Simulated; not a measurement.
Level of theory: DFT PBE, scalar-relativistic, plane waves, PAW, and for the lanthanide a 4f-in-core norm-conserving potential. All cells share a 690 eV cutoff and Γ-centred k meshes spaced at most about 0.3 Å⁻¹ (about 0.25 or finer for metals, 2π included). No spin polarisation.

These are static total energies at zero pressure.

Question: Which of these relaxed structures of SmB₂ is the lowest in energy?
1.

```
CELL_PARAMETERS angstrom
1.57581 -3.56686 0.00000
1.57581 3.56686 0.00000
0.00000 0.00000 3.77382
ATOMIC_POSITIONS crystal
Sm 0.00000 0.00000 0.00000
B 0.27803 0.72197 0.50000
B 0.72197 0.27803 0.50000
```

2.

```
CELL_PARAMETERS angstrom
-2.64479 2.64479 1.59056
2.64479 -2.64479 1.59056
2.64479 2.64479 -1.59056
ATOMIC_POSITIONS crystal
Sm 0.00000 0.00000 0.00000
B 0.50000 0.00000 0.50000
B 0.00000 0.50000 0.50000
```

Answer: 1. The other, cell 2, lies 107 meV/atom higher. Forms: cell 1 Cmmm; cell 2 I4/mmm. Counting B atoms around Sm (those within 1.25 times the shortest such distance or 1.15 times the sum of covalent radii, 1.27 where that leaves under three; a plus sign parts nearer from farther groups): cell 1 has Sm 12; cell 2 has Sm 4+8. Cell 1 and cell 2 both hold B–B chains. Both come from invented guesses. The lowest form computed isn't among them: it has the AlB2 type, space group P6/mmm (No. 191), 12.8 Å³/atom, is reached from a cell as deposited in COD and lies under 1 meV/atom below the best shown.

Cells relaxed within their symmetry can be saddle points. Some candidate types were left out of the draw beforehand, so a known form may be missing.

The lanthanide is trivalent by construction, without f bands, f moments or other valences.
